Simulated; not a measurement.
# Ag (P6_3/mmc): from strained cells to moduli

```
CELL_PARAMETERS angstrom
2.90290 0.00000 0.00000
-1.45145 2.51398 0.00000
0.00000 0.00000 4.75132
ATOMIC_POSITIONS crystal
Ag 0.33333 0.66667 0.25000
Ag 0.66667 0.33333 0.75000
```

The conventional cell has a = 2.903 Å, b = 2.903 Å, c = 4.751 Å, α = 90.00°, β = 90.00°, γ = 120.00°. Ag (atom 1) is surrounded by 12 Ag at 2.90 to 2.91 Å.

Level of theory, where no other is named: r²SCAN, all-electron LAPW, scalar-relativistic. k mesh 16×16×10, strains of ±0.005, Fermi-Dirac smearing of 0.100 eV, basis error target 1 meV/atom. The cell was relaxed by PAW under this functional. This phase needn't be the one found at ambient conditions.

The cell is hexagonal and carries a residual pressure of 0.03 GPa at this level. Each strain component that symmetry leaves independent is applied at ±0.005 and ±0.01, the ions relax wherever a strain frees them, and the stress (tension positive, GPa) is read. Shears are engineering strains, γ = 2ε.

| strain | size | σxx | σyy | σzz | σyz | σxz | σxy |
| --- | --- | --- | --- | --- | --- | --- | --- |
| xx | -0.01 | -1.5397 | -0.9597 | -0.7829 | 0.0000 | 0.0000 | 0.0000 |
| xx | -0.005 | -0.7633 | -0.4839 | -0.4061 | 0.0000 | 0.0000 | 0.0000 |
| xx | +0.005 | 0.6818 | 0.4207 | 0.3166 | 0.0000 | 0.0000 | 0.0000 |
| xx | +0.01 | 1.3562 | 0.8500 | 0.6617 | 0.0000 | 0.0000 | 0.0000 |
| zz | -0.01 | -0.7784 | -0.7784 | -1.7574 | 0.0000 | 0.0000 | 0.0000 |
| zz | -0.005 | -0.3932 | -0.3932 | -0.8793 | 0.0000 | 0.0000 | 0.0000 |
| zz | +0.005 | 0.3296 | 0.3296 | 0.7642 | 0.0000 | 0.0000 | 0.0000 |
| zz | +0.01 | 0.6675 | 0.6675 | 1.5330 | 0.0000 | 0.0000 | 0.0000 |
| yz | -0.01 | -0.0344 | -0.0194 | -0.0522 | -0.2592 | 0.0000 | 0.0000 |
| yz | -0.005 | -0.0265 | -0.0227 | -0.0426 | -0.1298 | 0.0000 | 0.0000 |
| yz | +0.005 | -0.0263 | -0.0229 | -0.0426 | 0.1298 | 0.0000 | 0.0000 |
| yz | +0.01 | -0.0344 | -0.0194 | -0.0522 | 0.2592 | 0.0000 | 0.0000 |

The slope is [8(σ(+δ) − σ(−δ)) − (σ(+2δ) − σ(−2δ))]/(12δ), and the program imposes the crystal's symmetry on the matrix.

(1) What are the independent elastic constants?

(2) Is the crystal stable against homogeneous strain?

(3) What moduli does a random aggregate of grains have?

(4) With the density of 10.332 g/cm³, how fast does sound travel, and what Debye temperature follows?

(5) How far do the constants move if PAW replaces LAPW in the same cell?

Answers

(1) C11 = 144.4, C12 = 90.4, C13 = 72.3, C33 = 164.3, C44 = 26.0 GPa.

(2) The least eigenvalue of the 6×6 matrix is 26.0 GPa, so yes.

(3) Voigt and Reuss bounds: B from 102.6 to 102.6 and G from 28.9 to 30.3 GPa; their means are B = 102.6 and G = 29.6 GPa. Then E = 9BG/(3B + G) = 81.0 GPa, ν = (3B − 2G)/(6B + 2G) = 0.368 and B/G = 3.46, on the ductile side of Pugh's 1.75 (a rule of thumb).

(4) 

```json
{"direction": "x", "slow (m/s)": "1585", "middle (m/s)": "1616", "fast (m/s)": "3739"}
{"direction": "y", "slow (m/s)": "1585", "middle (m/s)": "1616", "fast (m/s)": "3739"}
{"direction": "z", "slow (m/s)": "1585", "middle (m/s)": "1585", "fast (m/s)": "3988"}
```

The mean of v⁻³ over directions and branches gives v_m = 1898 m/s and θ_D = (ħ/k_B) v_m (6π²n)^(1/3) = 218 K, n being atoms per volume. Young's modulus spans 73 to 120 GPa over directions, and the universal anisotropy index is 0.25.

(5) 

```json
{"constant": "C11", "LAPW (GPa)": "144.4", "PAW (GPa)": "144.0", "difference": "-0.4"}
{"constant": "C12", "LAPW (GPa)": "90.4", "PAW (GPa)": "90.2", "difference": "-0.2"}
{"constant": "C13", "LAPW (GPa)": "72.3", "PAW (GPa)": "72.1", "difference": "-0.2"}
{"constant": "C33", "LAPW (GPa)": "164.3", "PAW (GPa)": "163.8", "difference": "-0.5"}
{"constant": "C44", "LAPW (GPa)": "26.0", "PAW (GPa)": "25.9", "difference": "-0.1"}
```

Keep in mind: responses of metals move with mesh and smearing; elastic stability says nothing of phonons or of other phases; the frozen-core PAW files of the compared runs were fitted under PBE, their cores solved anew for this functional.

Of two timed runs behind this (r2SCAN elastic-constant; inputs of 2 atoms), the shorter needed 18 min of wall time and the longer 51 min, on one thread of Arm Neoverse V2. Launch command: `dft run input.yaml --threads 1 --pin off --max-ram 2560MiB --backend cpu --events-out ev --progress --plain --runs-dir out`. The hosts were shared with other jobs. The program was a development build.
